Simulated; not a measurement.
How far is this TaN from the hull?

Theory: DFT PBE, scalar-relativistic, plane waves, PAW. All cells share a 420 eV cutoff and Γ-centred k meshes spaced at most about 0.3 Å⁻¹ (about 0.25 or finer for metals, 2π included). No spin polarisation.

The zero of energy is the elements' standard structures at the same level (N₂ as a molecule); no fitted shifts are applied.

Temperature and zero-point effects are left out. These runs have no spin–orbit coupling, which can matter for Ta.

The competitors are the elements and 4 reference phases of this chemical system (from databases or known types: Ta2N, Ta3N5, Ta5N6, TaN), relaxed at the same level; other known phases may be missing.

The candidate was reached from: TaN type (P-6m2) distorted into a subgroup, changed on relaxing.

```
Ta N
1.0
     2.95018    0.00000    0.00000
    -1.47509    2.55493    0.00000
     0.00000    0.00000    2.89777
Ta N
1 1
Direct
  0.00000 0.00000 0.50000
  0.66667 0.33333 0.00000
```

Q: Where does it stand against these competitors?

A: Not the lowest form: another structure of the same formula lies lower. Its formation energy is -1.133 eV/atom. The lowest competing phase at this composition is this:

```csv
phase,space group,source,share of atoms,ΔE_f (eV/atom)
TaN,P-62m (No. 189),Materials Project,1.0000,-1.164
```

The candidate lies 31 meV/atom above this phase. The same end was reached from a cell as deposited in COD. That margin is within the range where metastable phases are often made. Checks: no imaginary mode at Γ (other wave vectors untested). It has the tungsten carbide type.
